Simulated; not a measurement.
# Electric field gradients in YTlS₂

```yaml
crystal:
  lattice:
    - [2.00991, 1.16042, 7.48822]
    - [-2.00991, 1.16042, 7.48822]
    - [0.00000, -2.32085, 7.48822]
  atoms:
    - { symbol: Y, position: [0.00000, 0.00000, 0.00000] }
    - { symbol: Tl, position: [0.50000, 0.50000, 0.50000] }
    - { symbol: S, position: [0.73287, 0.73287, 0.73287] }
    - { symbol: S, position: [0.26713, 0.26713, 0.26713] }
```

Atoms are numbered in the order listed.

Structure from Materials Project entry mp-1066131 (possibly hypothetical), not relaxed further.

Methods: DFT, r2SCAN, all-electron PAW with datasets made for the crystal, scalar-relativistic; DFT, r2SCAN, PAW with the program's default frozen-core files, scalar-relativistic.

For the crystal-made all-electron datasets (AE datasets): a Γ-centred 7×7×7 k mesh, Fermi–Dirac smearing of 0.01 eV, cutoff 240 eV (chosen by the program for this cell), no spin polarisation. PAW takes a cutoff of 500 eV at this cell (files made with PBE, cores remade for this functional). The runs share mesh, smearing and spin set-up.

Spin–orbit coupling is left out, which moves gradients at and beside heavy atoms by some per cent and at worst by a factor of two.

Vzz is the principal value of largest size of the traceless field-gradient tensor, in 10²¹ V/m², and η = (Vxx − Vyy)/Vzz with |Vzz| ≥ |Vyy| ≥ |Vxx|.

```csv
site,site symmetry,"Vzz (η), AE datasets","Vzz (η), PAW"
Y1,-3m,1.91 (η = 0.00),1.94 (η = 0.00)
Tl2,-3m,-7.50 (η = 0.00),-7.53 (η = 0.00)
S3,3m,1.03 (η = 0.00),1.01 (η = 0.00)
```

(1) Taking Q(S-33) = -0.0678 b, what quadrupole coupling constant follows at S3 from AE datasets?

Results:

(1) Cq = eQVzz/h = 24.180 MHz × -0.0678 × (1.03) = -1.69 MHz.

Of two timed runs behind this (inputs of 4 atoms), the shorter needed 62 s of wall time and the longer 72 s, on one thread of Intel Xeon Platinum 8259CL (Skylake/Cascade Lake). Launch command: `dft run input.yaml --threads 1 --pin off --max-ram 4096MiB --backend cpu --events-out ev --progress --plain --runs-dir out`. The hosts were shared, so the times are rough. The program was a development build.
